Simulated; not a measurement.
Runs of the program on Ti2Co. Symmetry: Fd-3m, No. 227, cubic system. Conventional cell: a = 6.730 Å, b = 6.730 Å, c = 6.730 Å, α = 90.00°, β = 90.00°, γ = 90.00°. Around Co (site symmetry -43m) lie 12 Ti at 2.79 Å and 4 Co at 2.91 Å. Around Ti (site symmetry -3m) lie 6 Ti at 2.38 Å.

```tsv
fixed moment (μB)	pressure (GPa)	moment (μB)
8.0	27.2	8.00
2.0	(a)	2.00
4.0	19.3	4.00
12.0	39.2	12.00
16.0	57.3	16.00
```

Alike in all rows: task single point; level PBEsol; potentials or basis built-in PAW; spin collinear, ferromagnetic start; cell as given; k mesh 6 × 6 × 6; cutoff (eV) 420; smearing fermi-dirac 0.05 eV.

Q: Fill in the values left out.

A: (a) 16.9.

Caveats: the total moment is fixed, so each spin has its own Fermi level; the PAW data sets come from PBE, with cores solved anew for the run's functional, which leaves a small shift of forces and pressure; the thresholds are loose for stress; the pressure on the cell as given is tens of GPa (some runs).

Timing: 5 timed runs behind this (PBEsol single point; inputs of 6 atoms) took 6.5 to 9.4 s of wall time each (median 8.1 s), on 2 threads of Arm Neoverse V1. The hosts were shared, so the times are rough. The program was a development build.
